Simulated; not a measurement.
**LaC2: further runs on the relaxed cell**

One table from this session's results is given with a row withheld; the runs are named, their logs left out.

Computed with an electronic-structure code (DFT PBE, scalar-relativistic, plane waves, PAW, unless a step's input says otherwise).

2 further runs of the same task are left out: 2 set aside as unsound or not needed.

**The starting structure**

Symmetry: I4/mmm, No. 139, tetragonal system. The conventional cell has a = 3.951 Å, b = 3.951 Å, c = 6.576 Å, α = 90.00°, β = 90.00°, γ = 90.00°. La (site symmetry 4/mmm) is surrounded by 10 C at 2.64 to 2.87 Å. C (site symmetry 4mm) has 1 C at 1.29 Å as nearest neighbours.

Coordinates:

```
La C
1.0
    -1.97530    1.97530    3.28809
     1.97530   -1.97530    3.28809
     1.97530    1.97530   -3.28809
La C
1 2
Direct
  0.00000 0.00000 0.00000
  0.40156 0.40156 0.00000
  0.59844 0.59844 0.00000
```

This cell was relaxed beforehand with the same method: volume 17.11 Å³/atom, gap on the mesh none (metal).

Set-up of the first run:

input.yaml reads:

```yaml
crystal:
  lattice:
    - [-1.9553503294, 1.9553503294, 3.2548765041]
    - [1.9553503294, -1.9553503294, 3.2548765041]
    - [1.9553503294, 1.9553503294, -3.2548765041]
  atoms:
    - { symbol: La, position: [0.0, 0.0, 0.0] }
    - { symbol: C, position: [0.4015579273, 0.4015579273, 0.0] }
    - { symbol: C, position: [0.5984420727, 0.5984420727, 0.0] }
basis:
  ecutwfc: 420
kpoints:
  mp_grid: { grid: [16, 16, 16] }
hamiltonian:
  xc: pbe
scf:
  occupations: { method: gaussian, width: 0.1 }
output:
  forces: true
  stress: true
  eigenvalues: true
relax:
  adjacent_minimum: "off"
  f_tol: 0.01
  max_steps: 30
  cell: { stress_tol: 0.1, fix: [volume] }
```

Command:

```
dft run input.yaml --threads 1 --pin off --max-ram 2560MiB --backend cpu --events-out ev --progress --plain --runs-dir out
```

Steps of the session up to this table: Point at V/V0 = 0.97; Point at V/V0 = 1.03; The cell scaled to 0.94 of its volume; Volume × 1.06; The cell scaled to 0.91 of its volume; Point at V/V0 = 1.10; The cell scaled to 0.88 of its volume.

One of the session's tables, all rows but one given; the rest of the session is left out.

It belongs to the step «Fit of the equation of state». 

```
volume (Å³/atom)  energy above the lowest point (meV/atom)  pressure (GPa)
          15.053                                      85.9           15.13
          15.567                                         ?               ?
          16.080                                      19.0            6.30
          16.593                                       4.5            2.89
          17.106                                       0.0            0.01
          17.619                                       4.0           -2.42
          18.132                                      15.2           -4.46
          18.817                                      39.2           -6.66
```

**Question.** Estimate the row for volume (Å³/atom) = 15.567.

Worked estimate for «energy above the lowest point (meV/atom)». A straight line through the neighbours (15.053, 85.9) and (16.080, 19.0) gives 85.9 + (19.0 − 85.9) × (15.567 − 15.053) / (16.080 − 15.053) = 52.4; a parabola fitted to 3 rows on both sides gives 46.1.

The run gave: energy above the lowest point (meV/atom): 45.4; pressure (GPa): 10.34. In «energy above the lowest point (meV/atom)» the line misses by +7.0 and the parabola by +0.7.

Wall time of the runs with 3 atoms in the input, where recorded: PBE cell relaxation, 73 s; PBE fixed-volume relaxation (7 runs), 86 to 96 s each. They ran on one thread of Arm Neoverse V1. Each time covers all that its run computed. The hosts were shared, and the program was a development build.
